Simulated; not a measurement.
Bulk crystal (Hf₂Si) after relaxation:

```cif
data_structure
_symmetry_space_group_name_H-M 'I4/mcm'
_symmetry_Int_Tables_number 140
_cell_length_a 6.5838
_cell_length_b 6.5838
_cell_length_c 5.1932
_cell_angle_alpha 90.000
_cell_angle_beta 90.000
_cell_angle_gamma 90.000
_cell_volume 225.10
loop_
_atom_site_label
_atom_site_type_symbol
_atom_site_symmetry_multiplicity
_atom_site_Wyckoff_symbol
_atom_site_fract_x
_atom_site_fract_y
_atom_site_fract_z
_atom_site_occupancy
Hf1 Hf 8 h 0.15690 0.34310 0.50000 1
Si1 Si 4 a 0.00000 0.00000 0.75000 1
```

Miller indices refer to the conventional cell of I4/mcm (No. 140), a = 6.584 Å, b = 6.584 Å, c = 5.193 Å, α = 90.00°, β = 90.00°, γ = 90.00°.

Consider the (100) slab of 12 planes, 11.9 Å thick with 15 Å of vacuum as cut; outer planes Hf (top) and Hf (bottom), all atoms relaxed.

All numbers below come from DFT PBE, scalar-relativistic, plane waves, PAW. Plane waves to 420 eV, a k mesh through Γ of 7×6×1 on the computed 24-atom cell and Gaussian smearing (0.10 eV); no spin polarisation. A dipole correction removes the field between periodic images along c.

Task: Predict the surface energy (mean of both faces).

Result: 2.56 J/m².

Task: Estimate the work function.

Result: 2.96 eV.

Task: The top two planes lie 1.033 Å apart in the bulk. How does relaxation change this?

Result: The spacing becomes 0.894 Å (-13.5 %).

Slabs this thin can still miss converged surface energies by a few hundredths of a J/m² and work functions by about a tenth of an eV. Other terminations of this plane can be more stable.

Spin-orbit coupling is left out, which matters for the bands of heavy elements. Hf2Si comes from a database of computed cells and wasn't matched to a measured crystal.

Worked out: the slab's 24 atoms lie 10.920 eV above the same atoms in the bulk. Shared over two faces of 34.19 Å² this is 159.7 meV/Å², and 1 eV/Å² is 16.02 J/m², which gives 2.56 J/m².

Wall times, where recorded: PBE cell relaxation (6 atoms), 72 s; PBE single point (2 runs, 6 to 24 atoms), 29 s to 2.5 min each; PBE relaxation (24 atoms), 13 min. They ran on 8 threads of Intel Xeon at 2.5 GHz (Skylake/Cascade Lake). Launch command: `dft run input.yaml --threads 8 --pin off --max-ram 15360MiB --backend cpu --events-out ev --progress --plain --runs-dir out`. This isn't a like-for-like benchmark. The hosts were shared with other jobs. The program was a development build.
